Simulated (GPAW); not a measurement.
# CaF2 (Fluorite) (Fm-3m) in GPAW: a series of runs, part 2 of 3

GPAW 26.7.0.

## 3. Equation of state, MS2

File run.py:

```python
from ase.eos import EquationOfState
from ase.io import Trajectory, read
from ase.units import GPa
from gpaw import GPAW, PW

atoms = read('CaF2.xyz')

traj = Trajectory('eos.traj', 'w')
volumes, energies = [], []
for x in [0.94, 0.96, 0.98, 1.0, 1.02, 1.04, 1.06]:
    a = atoms.copy()
    a.set_cell(atoms.cell * x**(1 / 3), scale_atoms=True)
    calc = GPAW(mode=PW(800),
                xc='MGGA_X_MS2+GGA_C_REGTPSS',
                kpts={'size': (7, 7, 7), 'gamma': True},
                occupations={'name': 'fermi-dirac', 'width': 0.05},
                nbands=22,
                convergence={'density': 1e-05, 'energy': 1e-05},
                maxiter=150,
                txt=f'eos-{x:.2f}.txt')
    a.calc = calc
    energies.append(a.get_potential_energy(force_consistent=True))
    volumes.append(a.get_volume())
    p = -a.get_stress()[:3].mean() / GPa
    calc.write(f'eos-{x:.2f}.gpw')
    traj.write(a)
    print(f'{x:.2f} {volumes[-1]:10.4f} A^3 {energies[-1]:14.6f} eV {p:9.3f} GPa', flush=True)

v0, e0, B = EquationOfState(volumes, energies, eos='birchmurnaghan').fit()
print(f'V0 = {v0:.4f} A^3, E0 = {e0:.6f} eV, B0 = {B / GPa:.2f} GPa')
```

File CaF2.xyz:

```xyz
3
Lattice="0.0000000000 2.7310000000 2.7310000000 2.7310000000 0.0000000000 2.7310000000 2.7310000000 2.7310000000 0.0000000000" Properties=species:S:1:pos:R:3 pbc="T T T"
Ca     0.0000000000      0.0000000000      0.0000000000
F      4.0965000000      4.0965000000      4.0965000000
F      1.3655000000      1.3655000000      1.3655000000
```

Potentials or basis: GPAW PAW data sets (gpaw-data 1.2.1), pw.

On the command line:

```console
> OMP_NUM_THREADS=1 python run.py
```

Standard output:

```text
__  _  _
 | _ |_)|_||  |
 |__||  | ||/\| - 26.7.0

Input parameters:
  mode=PW(ecut=800.0),
  convergence={'density': 1e-05, 'energy': 1e-05},
  kpts=MonkhorstPack(size=(7, 7, 7), gamma=True),
  maxiter=150,
  nbands=22,
  occupations=Occupations(name='fermi-dirac', width=0.05),
  xc=XC(name='MGGA_X_MS2+GGA_C_REGTPSS')

Diagonalizing LCAO Hamiltonian
Converting LCAO to pw mode

                    F

           F

       Ca

Atoms  # Å, Bohr magnetons
|   | symbol |        x |        y |        z |    initial magnetic moments |
|---|--------|----------|----------|----------|-----------------------------|
| 0 |     Ca | 0.000000 | 0.000000 | 0.000000 | ( 0.0000,  0.0000,  0.0000) |
| 1 |      F | 4.012874 | 4.012874 | 4.012874 | ( 0.0000,  0.0000,  0.0000) |
| 2 |      F | 1.337625 | 1.337625 | 1.337625 | ( 0.0000,  0.0000,  0.0000) |

Unit cell  # Å
| periodic |        x |        y |        z |  lengths |    angles |
|----------|----------|----------|----------|----------|-----------|
|      yes | 0.000000 | 2.675250 | 2.675250 | 3.783374 | 60.000000 |
|      yes | 2.675250 | 0.000000 | 2.675250 | 3.783374 | 60.000000 |
|      yes | 2.675250 | 2.675250 | 0.000000 | 3.783374 | 60.000000 |

Number of symmetries: 48
Symmetry operations  # r_c * U_cc + t_c -> r_c
|    | kind |            matrix            |
|----|------|------------------------------|
|  0 |  σ   |  1, 0, 0,  1, 0,-1,  1,-1, 0 |
|  1 |  C2  |  1, 0, 0,  1,-1, 0,  1, 0,-1 |
|  2 |  E   |  1, 0, 0,  0, 1, 0,  0, 0, 1 |
|  3 |  σ   |  1, 0, 0,  0, 0, 1,  0, 1, 0 |
|  4 |  C4  |  1, 0,-1,  1, 0, 0,  1,-1, 0 |
|  5 |  S6  |  1, 0,-1,  1,-1, 0,  1, 0, 0 |
|  6 |  σ   |  1, 0,-1,  0, 1,-1,  0, 0,-1 |
|  7 |  C3  |  1, 0,-1,  0, 0,-1,  0, 1,-1 |
|  8 |  S6  |  1,-1, 0,  1, 0, 0,  1, 0,-1 |
|  9 |  C4  |  1,-1, 0,  1, 0,-1,  1, 0, 0 |
| 10 |  C3  |  1,-1, 0,  0,-1, 1,  0,-1, 0 |
| 11 |  σ   |  1,-1, 0,  0,-1, 0,  0,-1, 1 |
| 12 |  σ   |  0, 1, 0,  1, 0, 0,  0, 0, 1 |
| 13 |  C4  |  0, 1, 0,  0, 1,-1, -1, 1, 0 |
| 14 |  C3  |  0, 1, 0,  0, 0, 1,  1, 0, 0 |
| 15 |  S6  |  0, 1, 0, -1, 1, 0,  0, 1,-1 |
| 16 |  C2  |  0, 1,-1,  1, 0,-1,  0, 0,-1 |
| 17 |  σ   |  0, 1,-1,  0, 1, 0, -1, 1, 0 |
| 18 |  S4  |  0, 1,-1,  0, 0,-1,  1, 0,-1 |
| 19 |  C4  |  0, 1,-1, -1, 1, 0,  0, 1, 0 |
| 20 |  C3  |  0, 0, 1,  1, 0, 0,  0, 1, 0 |
| 21 |  σ   |  0, 0, 1,  0, 1, 0,  1, 0, 0 |
| 22 |  S6  |  0, 0, 1,  0,-1, 1, -1, 0, 1 |
| 23 |  C4  |  0, 0, 1, -1, 0, 1,  0,-1, 1 |
| 24 |  S4  |  0, 0,-1,  1, 0,-1,  0, 1,-1 |
| 25 |  C3  |  0, 0,-1,  0, 1,-1,  1, 0,-1 |
| 26 |  C2  |  0, 0,-1,  0,-1, 0, -1, 0, 0 |
[... 108 lines left out ...]
    |------|--------|-------------|----------|
    |   2s |  2.000 |     -29.898 |    0.635 |
    |   2p |  5.000 |     -11.110 |    0.635 |
    |    s |        |      -2.687 |    0.635 |
    |    p |        |      16.102 |    0.635 |
    |    d |        |       0.000 |    0.635 |

    Using partial waves for F as LCAO basis

Reference energy: -23939.030803  # eV

eigensolver:
  PPCG
  Converge bands: occupied
  niter=2

density mixing:
  MSR1-Mixer
  Pratt-step length: 0.05
  Maximum mixing coefficient: 0.75
  Old densities: 10
  SVD Regularization: 0.005
  Good broyden scale: 1.0
  Trust region scale: 1.0
  Backstep threshold: 4.0
  History deletion threshold: 6.0
  Fourier metric: weight=20.0, sigma=0.015

occupation numbers:
  Fermi-Dirac:
    width: 0.0500  # eV

poisson solver:
  ecut: 6400.0  # eV

xc functional:
  name: MGGA_X_MS2+GGA_C_REGTPSS with 2 nearest neighbor stencil

convergence criteria:
- Maximum integral of absolute [dens]ity change: 1e-05 electrons / valence electron
- Maximum [total energy] change in last 3 cyles: 1e-05 eV / valence electron
- Maximum integral of absolute [eigenst]ate change: 4e-08 eV^2 / valence electron
maximum number of iterations: 150

SCF iterations
|iter     | |      energy | eigst |  dens |
|---------|-|-------------|-------|-------|
|iter:   1| |  -52.632043 | +0.61 |       |
|iter:   2| |  -27.824825 | -0.63 | -1.11 |
|iter:   3| |  -27.556746 | -0.92 | -1.15 |
|iter:   4| |  -27.707222 | -1.71 | -1.53 |
|iter:   5| |  -27.738845 | -2.73 | -1.75 |
|iter:   6| |  -27.738812 | -3.95 | -2.72 |
|iter:   7| |  -27.738945c| -5.07 | -3.10 |
|iter:   8| |  -27.738947c| -6.87 | -3.97 |
|iter:   9| |  -27.738948c| -7.62c| -4.31 |
|iter:  10| |  -27.738948c| -8.34c| -5.44c|

Converged in 10 steps
Energy contributions relative to reference atoms: (reference = -23939.030803)

Energy contributions:
  Kinetic:          23.711488
  Coulomb:         -20.129226
  Zero:             -0.514981
  External:          0.000000
  Xc:              -30.806230
  Entropy:          -0.000000
  Spinorbit:         0.000000
  ----------------------------
  Free energy:     -27.738948
  Extrapolated:    -27.738948

dipole moment: (-17.639586, -17.639586, -17.639586)  # |e|*Ang

Fermi level: 2.822
Eigenvalues  # (at kpt = [0.000, 0.000, 0.000])
| band index |      eig [eV] | occ [0-2] |
|------------|---------------|-----------|
|          0 |       -36.237 |     2.000 |
|        ... |               |           |
|          4 |       -15.986 |     2.000 |
|          5 |       -15.986 |     2.000 |
|          6 |        -1.154 |     2.000 |
|          7 |        -1.154 |     2.000 |
|          8 |        -1.154 |     2.000 |
|          9 |         0.850 |     2.000 |
[... 8 lines left out ...]
|         18 |        19.051 |     0.000 |
|         19 |        19.052 |     0.000 |
|        ... |               |           |
|         21 |        25.410 |     0.000 |

Gap: 8.002 eV
Transition (v -> c):
  (s=0, k=15, n=11, [0.43, 0.43, -0.14]) -> (s=0, k=0, n=12, [0.00, 0.00, 0.00])
Direct/indirect transitions are different
Direct gap: 8.239 eV
Transition at: (s=0, k=0, n=11, [0.00, 0.00, 0.00])

Stress tensor  # eV/Ang^3
|         x |         y |         z |
|-----------|-----------|-----------|
| -0.026012 | -0.000000 | -0.000000 |
| -0.000000 | -0.026012 | -0.000000 |
| -0.000000 | -0.000000 | -0.026012 |

# Writing to eos-0.94.gpw (mode='')
```

eos-0.98.txt:

```text
SCF iterations
|iter     | |      energy | eigst |  dens |
|---------|-|-------------|-------|-------|
|iter:   1| |  -52.076912 | +0.59 |       |
|iter:   2| |  -27.842920 | -0.65 | -1.10 |
|iter:   3| |  -27.589969 | -1.00 | -1.15 |
|iter:   4| |  -27.739930 | -1.54 | -1.49 |
|iter:   5| |  -27.776344 | -2.80 | -1.75 |
|iter:   6| |  -27.777125 | -4.41 | -2.61 |
|iter:   7| |  -27.777250 | -4.95 | -2.93 |
[... 49 lines left out ...]
Direct/indirect transitions are different
Direct gap: 7.977 eV
Transition at: (s=0, k=0, n=11, [0.00, 0.00, 0.00])

Stress tensor  # eV/Ang^3
|         x |         y |         z |
|-----------|-----------|-----------|
|  0.000044 | -0.000000 | -0.000000 |
| -0.000000 |  0.000044 | -0.000000 |
| -0.000000 | -0.000000 |  0.000044 |

# Writing to eos-0.98.gpw (mode='')
```

What came out:

* Equilibrium volume: 13.57 Å³/atom (rough: see the caveat)
* Bulk modulus: 85 GPa (rough)

Energy against volume, from the lowest point:
```
volume (Å³/atom)  energy (meV/atom)
          12.764              14.06
          13.036               5.73
          13.308               1.29
          13.579               0.00
          13.851               1.39
          14.122               5.36
          14.394              11.98
```

Caveat: the PAW data sets were made with another functional, which shifts forces and pressure a little.

## 4. Equation of state, vdW-DF2

run.py, as its differences from that of step 3:

```diff
@@ -1,3 +1,4 @@
 from ase.eos import EquationOfState
-from ase.io import Trajectory, read
+from ase.io import Trajectory
+from ase.spacegroup import crystal
 from ase.units import GPa
@@ -5,3 +6,10 @@
 
-atoms = read('CaF2.xyz')
+# Ca 4a
+# F 8c
+atoms = crystal(['Ca', 'F'],
+                basis=[[0.0, 0.0, 0.0],
+                       [0.25, 0.25, 0.75]],
+                spacegroup=225, setting=1,  # Fm-3m
+                cellpar=[5.462, 5.462, 5.462, 90.0, 90.0, 90.0],
+                primitive_cell=True)
 
@@ -13,3 +21,3 @@
     calc = GPAW(mode=PW(800),
-                xc='MGGA_X_MS2+GGA_C_REGTPSS',
+                xc={'name': 'vdW-DF2', 'backend': 'libvdwxc'},
                 kpts={'size': (7, 7, 7), 'gamma': True},
@@ -23,6 +31,5 @@
     volumes.append(a.get_volume())
-    p = -a.get_stress()[:3].mean() / GPa
     calc.write(f'eos-{x:.2f}.gpw')
     traj.write(a)
-    print(f'{x:.2f} {volumes[-1]:10.4f} A^3 {energies[-1]:14.6f} eV {p:9.3f} GPa', flush=True)
+    print(f'{x:.2f} {volumes[-1]:10.4f} A^3 {energies[-1]:14.6f} eV', flush=True)
```

On the command line:

```console
> OMP_NUM_THREADS=1 python run.py
```

It converged, with:

| Item | Value |
| --- | --- |
| Equilibrium volume | 14.30 Å³/atom |
| Bulk modulus | 83 GPa |
| Pressure derivative of the bulk modulus | 4.1 (rough: it moves with the points fitted) |

Energy against volume, from the lowest point:
```csv
volume (Å³/atom),energy (meV/atom)
12.764,51.78
13.036,33.91
13.308,19.94
13.579,10.24
13.851,3.77
14.122,0.36
14.394,0.00
```

Caveat: the PAW data sets were made with another functional, which shifts forces and pressure a little. Zero-point motion and thermal expansion aren't in these numbers.

## 5. Equation of state, LDA

File run.py:

```python
from ase.eos import EquationOfState
from ase.io import Trajectory, read
from ase.units import GPa
from gpaw import GPAW, PW, setup_paths

setup_paths.insert(0, '.')

atoms = read('POSCAR')

traj = Trajectory('eos.traj', 'w')
volumes, energies = [], []
for x in [0.94, 0.96, 0.98, 1.0, 1.02, 1.04, 1.06]:
    a = atoms.copy()
    a.set_cell(atoms.cell * x**(1 / 3), scale_atoms=True)
    calc = GPAW(mode=PW(800),
                xc='LDA',
                kpts={'size': (7, 7, 7), 'gamma': True},
                occupations={'name': 'fermi-dirac', 'width': 0.05},
                nbands=22,
                convergence={'density': 1e-05, 'energy': 1e-05},
                maxiter=150,
                txt=f'eos-{x:.2f}.txt')
    a.calc = calc
    energies.append(a.get_potential_energy(force_consistent=True))
    volumes.append(a.get_volume())
    p = -a.get_stress()[:3].mean() / GPa
    calc.write(f'eos-{x:.2f}.gpw')
    traj.write(a)
    print(f'{x:.2f} {volumes[-1]:10.4f} A^3 {energies[-1]:14.6f} eV {p:9.3f} GPa', flush=True)

v0, e0, B = EquationOfState(volumes, energies, eos='birchmurnaghan').fit()
print(f'V0 = {v0:.4f} A^3, E0 = {e0:.6f} eV, B0 = {B / GPa:.2f} GPa')
```

File POSCAR:

```
CaF2
1.0
    0.0000000000      2.7310000000      2.7310000000
    2.7310000000      0.0000000000      2.7310000000
    2.7310000000      2.7310000000      0.0000000000
Ca F
1 2
Direct
    0.0000000000      0.0000000000      0.0000000000
    0.7500000000      0.7500000000      0.7500000000
    0.2500000000      0.2500000000      0.2500000000
```

Potentials or basis: PAW data sets generated in the run's folder for this functional, pw.

On the command line:

```console
> gpaw-setup -f LDA Ca F
> OMP_NUM_THREADS=1 python run.py
```

Results (log left out):

| Quantity | Value |
| --- | --- |
| Equilibrium volume | 12.67 Å³/atom (rough: see the caveat) |
| Bulk modulus | 98 GPa (rough) |

Energy against volume, from the lowest point:
| volume (Å³/atom) | energy (meV/atom) |
| --- | --- |
| 12.764 | 0.00 |
| 13.036 | 2.76 |
| 13.308 | 8.79 |
| 13.579 | 17.60 |
| 13.851 | 28.67 |
| 14.122 | 41.89 |
| 14.394 | 57.37 |

Caveat: the minimum lies near or beyond the end of the volumes run.

[end of part 2 of 3]
